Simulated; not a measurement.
# GaN: C on a N site

All numbers below come from DFT PBE, scalar-relativistic, plane waves, PAW. Settings: 420 eV cutoff, 4×4×4 k-mesh, Gaussian smearing of 0.01 eV, collinear spin in charge 0 alone.

Host crystal, relaxed:

```yaml
crystal:
  lattice:
    - [0.00000, 2.27424, 2.27424]
    - [2.27424, 0.00000, 2.27424]
    - [2.27424, 2.27424, 0.00000]
  atoms:
    - { symbol: Ga, position: [0.00000, 0.00000, 0.00000] }
    - { symbol: N, position: [0.75000, 0.75000, 0.75000] }
```

Supercell of 16 atoms, rows in host cell vectors: 0 -2 2; 0 0 2; -2 0 2. Atoms relax at the host's cell, keeping the symmetry that the supercell leaves at the site. The cell is small, so energies carry finite-size errors of tenths of an eV. The host's Kohn–Sham gap is 1.54 eV.

Starting moments were lost in some runs.

Defect: C on a N site at (0.750, 0.750, 0.750) of the host cell, charge 0.

(1) Give the relaxed supercell.

Answers

(1)
```
Ga C N
1.0
     0.00000    4.54848   -4.54848
     4.54848    4.54848    0.00000
     4.54848    0.00000   -4.54848
Ga C N
8 1 7
Direct
  0.00010 0.00010 0.49970
  0.00006 0.49998 0.49998
  0.49998 0.00006 0.49998
  0.49998 0.49998 0.49998
  0.00010 0.00010 0.00010
  0.00010 0.49970 0.00010
  0.49970 0.00010 0.00010
  0.49998 0.49998 0.00006
  0.12500 0.12500 0.12500
  0.12491 0.62509 0.12491
  0.62509 0.12491 0.12491
  0.62509 0.62509 0.12491
  0.12491 0.12491 0.62509
  0.12491 0.62509 0.62509
  0.62509 0.12491 0.62509
  0.62500 0.62500 0.62500
```
Around the defect: 4 Ga at 1.97 Å. The run ended with a moment of 0.03 μB, which may not be the ground spin state.

This zinc-blende form isn't the usual stable structure of the compound.

Wall time of the runs with 16 atoms in the input, where recorded: PBE single point, 4.9 s on 4 threads of Arm Neoverse V1; PBE relaxation (3 runs), 8.3 to 17 s each on 4 threads of Intel Xeon 6975P-C (Granite Rapids). Launch command: `dft run input.yaml --threads 4 --pin off --max-ram 8192MiB --backend cpu --events-out ev --progress --plain --runs-dir out`. This isn't a like-for-like benchmark. The machines were shared, so the times are rough. The program was a development build.
